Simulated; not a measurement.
Ti: changes ranked by their effect on the pressure

```yaml
crystal:
  lattice:
    - [-1.64100, 1.64100, 1.64100]
    - [1.64100, -1.64100, 1.64100]
    - [1.64100, 1.64100, -1.64100]
  atoms:
    - { symbol: Ti, position: [0.00000, 0.00000, 0.00000] }
```

The conventional cell has a = 3.282 Å, b = 3.282 Å, c = 3.282 Å, α = 90.00°, β = 90.00°, γ = 90.00°. Ti (atom 1) is surrounded by 8 Ti at 2.84 Å.

The cell is a measured one (Crystallography Open Database entry 9012924); the temperature and pressure of the measurement aren't taken into account, and nothing was relaxed.

All numbers below come from DFT, PBE, all-electron LAPW, scalar-relativistic.

Sampling and basis: a Γ-centred 14×14×14 k mesh, Fermi–Dirac smearing of 0.05 eV, basis error target 0.25 meV/atom, no spin polarisation.

In this reference run the pressure is -2.4 GPa (positive in compression). Each change below is made alone, on the same k mesh, with fractional coordinates held unless an atom is moved; x, y and z are the Cartesian axes.

Order the changes by the shift of the pressure, most negative first.
A. equal xy, yz and zx engineering shear strains of +2 %
B. volume scaled by 0.99
C. functional r2scan
D. functional pbesol
E. volume scaled by 1.01
F. volume scaled by 0.98

D (-4.3 GPa), E (-1.0 GPa), C (-0.5 GPa), A (0.0 GPa), B (+1.0 GPa), F (+2.0 GPa).

Cost: 6 timed runs behind this took 6.4 to 12 s of wall time each (median 8.4 s), on one thread of Arm Neoverse V1 or Intel Xeon Platinum 8488C (Sapphire Rapids), where recorded. Launch command of the longest: `dft run input.yaml --threads 1 --pin off --max-ram 3072MiB --backend cpu --events-out ev --progress --plain --runs-dir out`. Some hosts were shared, and the program was a development build.
